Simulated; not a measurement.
Relax this structure to zero stress and force, keeping its symmetry:

```yaml
crystal:
  lattice:
    - [-1.89750, 1.89750, 4.37400]
    - [1.89750, -1.89750, 4.37400]
    - [1.89750, 1.89750, -4.37400]
  atoms:
    - { symbol: Ti, position: [0.00000, 0.00000, 0.00000] }
    - { symbol: Ga, position: [0.50000, 0.50000, 0.00000] }
    - { symbol: Ga, position: [0.75000, 0.25000, 0.50000] }
    - { symbol: Ga, position: [0.25000, 0.75000, 0.50000] }
```

Theory: DFT PBE, scalar-relativistic, plane waves, PAW.

Plane waves to 420 eV, a k mesh through Γ of 16×16×16 on the computed 4-atom cell and Gaussian smearing (0.10 eV); no spin polarisation.

What does it relax to?

The volume increases by 0.19 Å³/atom to 15.94 Å³/atom, and the energy falls by 0.8 meV/atom. Final structure:
```
Ti Ga
1.0
    -1.90068    1.90068    4.41114
     1.90068   -1.90068    4.41114
     1.90068    1.90068   -4.41114
Ti Ga
1 3
Direct
  0.00000 0.00000 0.00000
  0.50000 0.50000 0.00000
  0.75000 0.25000 0.50000
  0.25000 0.75000 0.50000
```

Course of the relaxation (steps run on the plane waves of an earlier cell, and the basis is chosen afresh near the end, so energy and pressure can step there; trial steps that raised the energy were taken back; energies are free energies):

```csv
step,E − E_final (meV/atom),P (GPa),V (Å³/atom)
1,0.8,1.16,15.75
2,0.3,-0.48,16.02
3,0.1,0.00,15.94
4,0.0,0.00,15.94
```

Cost: 1 run of about 3.1 core-minutes, on Arm Neoverse V1 (shared hosts).